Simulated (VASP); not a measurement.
Input of a VASP 6.6.1 run:

INCAR

```
SYSTEM = Li3Hg
PREC     = Accurate       ! precision mode
ENCUT    = 520            ! plane-wave cutoff, eV
EDIFF    = 1E-6           ! SCF threshold, eV
ISMEAR   = 0              ! smearing method
SIGMA    = 0.1            ! smearing width, eV
LREAL    = .False.        ! projectors in reciprocal space
LASPH    = .True.         ! aspherical terms in the spheres
NELM     = 60             ! most SCF steps
ALGO     = Fast           ! electronic algorithm
ISIF     = 2              ! what is computed and relaxed
LWAVE    = .False.        ! write WAVECAR
LCHARG   = .True.         ! write CHGCAR
GGA      = PE             ! functional
LELF     = .True.         ! ELF
LVHAR    = .True.       
NBANDS   = 18             ! bands
```

KPOINTS

```
Automatic mesh
0
Gamma
  12 12 12
  0 0 0
```

The input POSCAR:

```
Li3Hg
1.0
    0.0000000000      3.2473669500      3.2473669500
    3.2473669500      0.0000000000      3.2473669500
    3.2473669500      3.2473669500      0.0000000000
Li Hg
3 1
Direct
    0.2500000000      0.2500000000      0.2500000000
    0.7500000000      0.7500000000      0.7500000000
    0.5000000000      0.5000000000      0.5000000000
    0.0000000000      0.0000000000      0.0000000000
```

Potentials or basis: VASP PAW PBE potentials, release 64 (Li_sv, Hg).

The run is started by

```bash
$ cat potpaw_PBE.64/Li_sv/POTCAR potpaw_PBE.64/Hg/POTCAR > POTCAR
$ mpirun -np 1 vasp_std > vasp.out
```

Problem. Predict the band gap on the k mesh.

Solution. None (metal or under the smearing width).

 Spin-orbit coupling is left out, which matters for the levels of Hg.

Run time: the PBE single point behind this (4 atoms in its input) took 2.6 min of wall time on one MPI rank of AMD EPYC 7R43 (Zen 3). The host was shared with other jobs.
